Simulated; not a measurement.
InSb: pressure and largest V_zz as volume scale varies

Periodic Kohn-Sham DFT of a crystal at fixed atoms, scaled to volume_scale times the given cell; pressure positive in compression, energy less spherical unpolarised free atoms, largest_vzz the field gradient of largest size among the nuclei. The results are calculated, by an electronic-structure code.

The cell before it is scaled or strained (space group Pmmn, No. 59):
```
CELL_PARAMETERS angstrom
5.35700 0.00000 0.00000
0.00000 5.71200 0.00000
0.00000 0.00000 3.06300
ATOMIC_POSITIONS crystal
In 0.00000 0.00000 0.00000
In 0.50000 0.50000 0.00000
Sb 0.50000 0.00000 0.83500
Sb 0.00000 0.50000 0.16500
```

Settings of every row: method all-electron PAW; functional PBE; relativity scalar; k mesh 6x6x11; filling fermi-dirac; smearing width 0.08 eV; nucleus gaussian.

Atom start moment: 0 on all atoms.

Limits: all rows lie far from zero pressure; field gradient without spin-orbit coupling on heavy atoms; no gap: field gradients move with the k mesh; no spin-orbit coupling on heavy atoms.

```csv
row,volume scale,V (Å³/atom),pressure (GPa),largest V_zz (1e21 V/m^2)
1,0.94,22.025,26.372,15.381
2,0.96,22.494,23.246,15.463
3,0.98,22.963,20.421,15.539
4,0.99,23.197,19.112,15.572
5,1.01,23.666,?,?
6,1.02,23.9,15.553,15.652
7,1.04,24.369,13.456,15.696
8,1.06,24.837,11.554,15.725
```

Question: what pressure and largest V_zz should row 5 give?

Worked fit of pressure. Take u = (V_r/V)^(2/3) − 1 with V_r = 23.197 Å³ an atom, which is twice the finite (Eulerian) strain; such expansions in the strain, on which the Birch-Murnaghan equation of state is built, carry the rest volume and the bulk modulus. The shown rows have u = 0.03517, 0.02073, 0.00678, 0, -0.01971, -0.03233, -0.04452. Least squares give pressure = 19.1132 + 189.557 × u + 463.52 × u² + 434 × u³ GPa; a parabola predicts inner rows, each left out in turn, worse (root mean square 0.0077 against 0.0018 GPa). The rows lie off it by 0.000, 0.000, 0.001, -0.001, -0.001, 0.001, -0.001. The withheld row has u = -0.01326, so the fit gives 19.1132 + 189.557 × (-0.01326) + 463.52 × (-0.01326)² + 434 × (-0.01326)³ = 16.680 GPa.

The calculation gave 16.682 GPa. The fit lies 0.002 GPa (0.013 % of the column's range) below it; its largest miss of a shown row is 0.001 GPa.

Worked fit of largest V_zz. Take t = volume scale − 1. The shown rows have t = -0.06, -0.04, -0.02, -0.01, 0.02, 0.04, 0.06. Least squares give largest V_zz = 15.6012 + 2.876 × t − 13.43 × t² 1e21 V/m^2; a straight line predicts inner rows, each left out in turn, worse (root mean square 0.017 against 0.0017 1e21 V/m^2). The rows lie off it by 0.001, -0.002, 0.001, 0.001, -0.001, 0.001, 0.000. The withheld row has t = 0.01, so the fit gives 15.6012 + 2.876 × (0.01) − 13.43 × (0.01)² = 15.629 1e21 V/m^2.

The calculation gave 15.629 1e21 V/m^2. The fit meets it to the printed digit.

Cost: 8 timed runs behind this (inputs of 4 atoms) took 22 to 35 s of wall time each (median 28 s), on one thread of Arm Neoverse V1 or Intel Xeon Platinum 8488C (Sapphire Rapids). Launch command: `dft run input.yaml --threads 1 --pin off --max-ram 4096MiB --backend cpu --events-out ev --progress --plain --runs-dir out`. The hosts were shared, so the times are rough. The program was a development build.
